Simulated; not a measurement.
# RbH: the cell at several levels of theory

One table from this session's results is given with a row withheld; the runs are named, their logs left out.

Program: an electronic-structure code. PAW datasets, plane waves, zero pressure. Computed at 0 K without zero-point motion; spin polarisation is off.

## The system as given

The symmetry is Fm-3m (No. 225, cubic); a = 6.008 Å in the conventional setting, 27.11 Å³ an atom. Near Rb stand 6 H at 3.00 Å; near H stand 6 Rb at 3.00 Å.

Structure file:

```cif
data_structure
_symmetry_space_group_name_H-M 'Fm-3m'
_symmetry_Int_Tables_number 225
_cell_length_a 6.0082
_cell_length_b 6.0082
_cell_length_c 6.0082
_cell_angle_alpha 90.000
_cell_angle_beta 90.000
_cell_angle_gamma 90.000
_cell_volume 216.88
loop_
_atom_site_label
_atom_site_type_symbol
_atom_site_symmetry_multiplicity
_atom_site_Wyckoff_symbol
_atom_site_fract_x
_atom_site_fract_y
_atom_site_fract_z
_atom_site_occupancy
Rb1 Rb 4 b 0.50000 0.00000 0.00000 1
H1 H 4 a 0.00000 0.00000 0.00000 1
```

Set-up of the first run:

input.yaml

```yaml
crystal:
  lattice:
    - [0.0, 3.0040812617, 3.0040812617]
    - [3.0040812617, 0.0, 3.0040812617]
    - [3.0040812617, 3.0040812617, 0.0]
  atoms:
    - { symbol: Rb, position: [0.5, 0.5, 0.5] }
    - { symbol: H, position: [0.0, 0.0, 0.0] }
kpoints:
  mp_grid: { grid: [6, 6, 6] }
hamiltonian:
  xc: pbe
scf:
  occupations: { method: fermi_dirac, width: 0.02 }
relax:
  f_tol: 0.005
  cell: {}
```

Run with:

```console
$ dft run input.yaml --threads 2 --pin off --max-ram 29491MiB --backend cpu --events-out ev --progress --plain --runs-dir out
```

Steps of the session up to this table: Relaxing with PBE; r2SCAN: cell and atoms; Relaxation with PBEsol; LDA: cell and atoms; Relaxing with HSE06.

One of the session's tables, all rows but one given; the rest of the session is left out.

| level | a (Å) | volume (Å³/atom) |
| --- | --- | --- |
| PBE | 6.050 | 27.675 |
| r2SCAN | ? | ? |
| PBEsol | 5.923 | 25.975 |
| LDA | 5.791 | 24.275 |
| HSE06 | 6.015 | 27.197 |

**Question.** Estimate the row for r2SCAN.

The run gave: a (Å): 6.004; volume (Å³/atom): 27.057. In the column «a (Å)» it lies between PBEsol (5.923) and HSE06 (6.015).

What this shows: The first relaxation changed the volume by +2.1 % from the start. LDA gives the smallest cell and PBE the largest; they differ by 14.0 % in volume, a mean of 4.5 % in length. The meshes differ: PBE 6×6×6, r2SCAN 6×6×6, PBEsol 6×6×6, LDA 6×6×6, HSE06 4×4×4.

Wall times with 2 atoms in the input: PBEsol relaxation, 1.2 s on 2 threads; PBE relaxation, 1.3 s on 2 threads; LDA relaxation, 1.4 s on 2 threads; r2SCAN relaxation, 3.4 s on 2 threads; HSE06 relaxation, 2.5 min on one NVIDIA H100 GPU, with 2 threads. They ran on 2 threads of AMD EPYC 7R13 (Zen 3), plus one NVIDIA H100 GPU for one of the runs. Each time covers all that its run computed. The hosts were shared with other jobs. The program was a development build.
